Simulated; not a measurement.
# NiSe: the cost of one run

Method: DFT PBEsol+U (U_eff = 1 eV on Ni d), plane waves, PAW.

1 further run of the same task is left out (it didn't finish).

### 1 The starting structure

It takes space group P6_3/mmc (No. 194, hexagonal). The conventional cell has a = 3.661 Å, b = 3.661 Å, c = 5.356 Å, α = 90.00°, β = 90.00°, γ = 120.00°. Around Ni (site symmetry -3m) lie 6 Se at 2.50 Å and 2 Ni at 2.68 Å. Se (site symmetry -6m2) has 6 Ni at 2.50 Å as nearest neighbours.

Coordinates:

```cif
data_structure
_symmetry_space_group_name_H-M 'P 1'
_symmetry_Int_Tables_number 1
_cell_length_a 3.6613
_cell_length_b 6.4880
_cell_length_c 10.7124
_cell_angle_alpha 34.355
_cell_angle_beta 90.000
_cell_angle_gamma 106.389
_cell_volume 124.36
loop_
_atom_site_label
_atom_site_type_symbol
_atom_site_fract_x
_atom_site_fract_y
_atom_site_fract_z
_atom_site_occupancy
Ni1 Ni 0.00000 0.00000 0.00000 1
Ni2 Ni 0.00000 0.00000 0.25000 1
Se1 Se 0.33333 0.66667 0.79167 1
Se2 Se 0.66667 0.33333 0.20833 1
Ni3 Ni 0.00000 0.00000 0.50000 1
Ni4 Ni 0.00000 0.00000 0.75000 1
Se3 Se 0.33333 0.66667 0.29167 1
Se4 Se 0.66667 0.33333 0.70833 1
```

Magnetic order typed: antiferromagnetic, doubled cell 0 1/2 1/2.

An earlier series on this cell reached its lowest free state from «random orbitals: single harmonics, first filling», perhaps among other starts (it ended without moments).

### 2 From atoms, default search

input.yaml reads:

```yaml
crystal:
  lattice:
    - [3.66130116, 0.0, 0.0]
    - [-1.83065058, 3.17077982, 5.35620095]
    - [0.0, 0.0, 10.7124019]
  atoms:
    - { symbol: Ni, position: [0.0, 0.0, 0.0], spin: 2.0 }
    - { symbol: Ni, position: [0.0, 0.0, 0.25], spin: 2.0 }
    - { symbol: Se, position: [0.3333333333, 0.6666666667, 0.7916666667] }
    - { symbol: Se, position: [0.6666666667, 0.3333333333, 0.2083333334] }
    - { symbol: Ni, position: [0.0, 0.0, 0.5], spin: -2.0 }
    - { symbol: Ni, position: [0.0, 0.0, 0.75], spin: -2.0 }
    - { symbol: Se, position: [0.3333333333, 0.6666666667, 0.2916666666] }
    - { symbol: Se, position: [0.6666666667, 0.3333333333, 0.7083333334] }
basis:
  ecutwfc: 420
  ecutrho_ratio: 4
kpoints:
  mp_grid: { grid: [6, 6, 6] }
hamiltonian:
  xc: pbesol
  hubbard:
    sites:
      - { site: 0, l: d, u_eff: 1.0 }
      - { site: 1, l: d, u_eff: 1.0 }
      - { site: 4, l: d, u_eff: 1.0 }
      - { site: 5, l: d, u_eff: 1.0 }
scf:
  occupations: { method: gaussian, width: 0.05 }
output:
  forces: true
  stress: true
  eigenvalues: true
  populations: true
  hubbard:
    sites:
      - { site: 0, l: d }
      - { site: 1, l: d }
      - { site: 4, l: d }
      - { site: 5, l: d }
  write_density: true
  write_potential: true
  elf: true
  volumetric_format: npy
magnetization:
  spin_polarized: true
```

Started as:

```bash
$ dft run input.yaml --threads 4 --pin off --max-ram 6144MiB --backend cpu --events-out ev --progress --plain --runs-dir out
```

Q: Estimate wall time and peak memory on 4 threads of Arm Neoverse V1, shared host.

About 6.9 min, with a peak of 4.6 GiB.
